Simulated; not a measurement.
# Trial inputs on Tl

The reference input for the program (plane-wave DFT with PAW):

```yaml
crystal:
  lattice:
    - [1.7810518452, 1.0282907623, 8.2404167867]
    - [-1.7810518452, 1.0282907623, 8.2404167867]
    - [0.0, -2.0565815246, 8.2404167867]
  atoms:
    - { symbol: Tl, position: [0.0, 0.0, 0.0] }
    - { symbol: Tl, position: [0.22094066, 0.22094066, 0.22094066] }
    - { symbol: Tl, position: [0.77905934, 0.77905934, 0.77905934] }
basis:
  ecutwfc: 420
kpoints:
  mp_grid: { grid: [6, 6, 6] }
hamiltonian:
  xc: pbe
scf:
  occupations: { method: gaussian, width: 0.1 }
output:
  forces: true
  stress: true
  eigenvalues: true
```

Command:

```bash
dft run input.yaml --threads 1 --pin off --max-ram 1331MiB --backend cpu --events-out ev --progress --plain --runs-dir out
```

The run converges in 6 SCF iterations on 32 irreducible k-points: pressure 1.02 GPa, largest force 0.032 eV/Å, no gap.

These settings were drawn at random to show what each does; none of the numbers is a converged property of the crystal. Each trial's input is given as a difference from the reference's; energies are extrapolated to zero smearing where there is one, and pressure is positive in compression. Charged cells sit in a uniform background, and their pressures hang on that convention.

**Question.** Trial 1:

```diff
+total_charge: 2
 kpoints:
-  mp_grid: { grid: [6, 6, 6] }
+  mp_grid: { grid: [3, 3, 3], shift: [0.02, 0.16, 0.03] }
 hamiltonian:
-  xc: pbe
+  xc: lda
 scf:
+  max_iter: 80
+  convergence: { dr2_threshold: "1e-8 eV" }
```

What does the program give?

**Answer.** The run converges in 10 SCF iterations on 27 irreducible k-points: pressure 5.83 GPa (with the neutralising background of the charged cell), largest force 0.130 eV/Å, no gap. It warns that the SCF threshold is loose for the stress; that the mesh lowers the symmetry.

**Question.** Trial 2:

```diff
 basis:
-  ecutwfc: 420
+  ecutwfc: 520
 kpoints:
-  mp_grid: { grid: [6, 6, 6] }
+  mp_grid: { grid: [3, 3, 3], shift: [0, 0, 0.5] }
 hamiltonian:
-  xc: pbe
+  xc: lda
+  dispersion: d3bj
```

What happens?

**Answer.** The run converges in 6 SCF iterations on 10 irreducible k-points: pressure -5.30 GPa, largest force 0.081 eV/Å, no gap. It warns that the dispersion damping is borrowed from another functional; that the mesh lowers the symmetry.

**Question.** Trial 3:

```diff
 scf:
+  lower_state_search: "off"
```

What does the program give?

**Answer.** The run converges in 6 SCF iterations on 32 irreducible k-points: the reference's energy to 0.01 meV per atom, pressure 1.02 GPa, largest force 0.032 eV/Å, no gap.

**Question.** Trial 4:

```diff
 kpoints:
-  mp_grid: { grid: [6, 6, 6] }
+  mp_grid: { kspacing: 1.0 }
 scf:
+  max_iter: 30
+  convergence: { dr2_threshold: "1e-5 eV" }
```

What happens?

**Answer.** The run converges in 6 SCF iterations on 6 irreducible k-points: energy 268 meV per atom above the reference, pressure 2.08 GPa, largest force 0.008 eV/Å, no gap. It warns that the SCF threshold is loose for the forces; that the SCF threshold is loose for the stress.

**Question.** Trial 5:

```diff
 basis:
-  ecutwfc: 420
+  ecutwfc: "20 Ha"
 kpoints:
-  mp_grid: { grid: [6, 6, 6] }
+  mp_grid: { grid: [3, 3, 3] }
 scf:
-  occupations: { method: gaussian, width: 0.1 }
+  occupations: { method: fermi_dirac, width: "100 K" }
+  mixing: { beta: 0.13 }
+  initial_density: { chi_scale: 0, normalization: atom }
+  max_iter: 58
 output:
+  efg: {}
```

What happens?

**Answer.** The run converges in 8 SCF iterations on 6 irreducible k-points: energy 269 meV per atom above the reference, pressure 2.19 GPa, largest force 0.039 eV/Å, no gap. It warns that field gradients leave spin–orbit coupling out.

**Question.** Trial 6:

```diff
 kpoints:
-  mp_grid: { grid: [6, 6, 6] }
+  mp_grid: { grid: [7, 2, 6] }
 scf:
+  lower_state_search: heavy
+  max_iter: 86
+md:
+  timestep: 1.0
+  n_steps: 6
+  ensemble: npt
+  temperature: 1200
+  initial_velocities: maxwell_boltzmann
+  seed: 31
```

How does this run end?

**Answer.** The program refuses the input:

```text
Error: YAML parse error: error: line 18 column 3: unknown variant `heavy`, expected one of off, light, standard, full
```

Next try, with these keys changed back:

```diff
 scf:
-  lower_state_search: heavy
```

The program refuses the input:

```text
Error: YAML parse error: error: line 26 column 13: unknown variant `npt`, expected one of nve, nve_milne, nvt_langevin, nvt_nose_hoover, npt_langevin
```

Next try, with these keys changed back:

```diff
-md:
-  timestep: 1.0
-  n_steps: 6
-  ensemble: npt
-  temperature: 1200
-  initial_velocities: maxwell_boltzmann
-  seed: 31
```

The run converges in 7 SCF iterations on 44 irreducible k-points: energy 5.24 meV per atom above the reference, pressure 0.88 GPa, largest force 0.019 eV/Å, no gap. It warns that the mesh lowers the symmetry.

**Question.** Trial 7:

```diff
 basis:
+  ecutrho_ratio: 6
 kpoints:
-  mp_grid: { grid: [6, 6, 6] }
+  mp_grid: { grid: [3, 3, 3], shift: [0, 0, 0.5] }
 scf:
+  mixing: { algorithm: broyden, beta: 0.33 }
+  initial_density: { chi_scale: 0, normalization: atom }
+  convergence: { dr2_threshold: "1e-6 eV" }
+  max_iter: 94
```

How does this run end?

**Answer.** The run converges in 7 SCF iterations on 10 irreducible k-points: energy 68.8 meV per atom below the reference, pressure 0.95 GPa, largest force 0.088 eV/Å, no gap. It warns that the SCF threshold is loose for the forces; that the SCF threshold is loose for the stress; that the mesh lowers the symmetry.

**Question.** Trial 8:

```diff
 basis:
-  ecutwfc: 420
+  ecutwfc: 30
 hamiltonian:
-  xc: pbe
+  xc: lda
 scf:
+  max_iter: 57
```

How does this run end?

**Answer.** The run converges in 10 SCF iterations on 32 irreducible k-points: pressure -647 GPa (unreliable at so low a cutoff), largest force 5.678 eV/Å (unreliable too), no gap. It warns that the cutoff lies under the recommended one, 420 eV for these potentials.

Wall time of the runs with 3 atoms in the input, where recorded: LDA single point (2 runs), 2.3 to 7.6 s each; LDA+D3(BJ) single point, 6.1 s; PBE single point (6 runs), 2.9 to 8.9 s each. They ran on one thread (processor not recorded). The times give a sense of scale, and aren't a controlled comparison. The program was a development build.
